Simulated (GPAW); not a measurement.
Runs of GPAW 26.7.0 on CdSnAs2. It takes space group I-42d (No. 122, tetragonal). Conventional cell: a = 6.146 Å, b = 6.146 Å, c = 12.042 Å, α = 90.00°, β = 90.00°, γ = 90.00°. Sn (site symmetry -4) is surrounded by 4 As at 2.63 Å. Cd (site symmetry -4) has 4 As at 2.66 Å as nearest neighbours. Around As (site symmetry 2) lie 2 Sn at 2.63 Å and 2 Cd at 2.66 Å. The cell is a database's computed one.

```tsv
task	level	potentials or basis	smearing	maxiter	convergence	response ecut	response k mesh	response bands	gap on the mesh (eV)	pressure (GPa)	largest force (eV/Å)
single point	LDA	the program's PAW data sets (release 1.2.1) made for this functional, pw	fermi-dirac 0.05 eV	120	default	-	-	-	0.12	-3.4	0.19
single point	PBEsol	PAW data sets generated in the run's folder for this functional, pw	fermi-dirac 0.05 eV	120	default	-	-	-	0.12	-1.7	(b)
dielectric tensor	PBEsol	PAW data sets generated in the run's folder for this functional, pw	fermi-dirac 0.001 eV	150	-	80 eV	5 × 5 × 5	100	(a)	-	-
dielectric tensor	LDA	the program's PAW data sets (release 1.2.1) made for this functional, pw	fermi-dirac 0.001 eV	150	-	80 eV	5 × 5 × 5	100	0.12	-	-
```

Alike in all rows: no spin polarisation; cell as given; k mesh 4 × 4 × 4; cutoff (eV) 450.

Problem. Estimate the missing entries.

Solution. (a) 0.11; (b) 0.16.

Caveats: spin-orbit coupling is left out, which moves the levels of the heavy elements; the cutoff is short for stress and forces, so pressures can be off by a GPa or more (some runs); the dielectric constant isn't converged in the k mesh (some runs); the gap is small at this level, which inflates the dielectric constant (some runs); the long-wavelength limit can be off by several per cent where d states take part (some runs); an odd mesh through Γ misses points on the zone boundary, where band edges often lie (some runs).

A k mesh can miss the band edges, and the runs leave out spin-orbit coupling on As, Cd, Sn.

Timing: 4 timed runs behind this (inputs of 8 atoms) needed 55 s to 22 min of wall time each, on one thread of Intel Xeon 6975P-C (Granite Rapids). Among them: LDA single point, 55 s; PBEsol single point, 62 s. The times give a sense of scale, and aren't a controlled comparison. The hosts were shared with other jobs, which can slow a run.
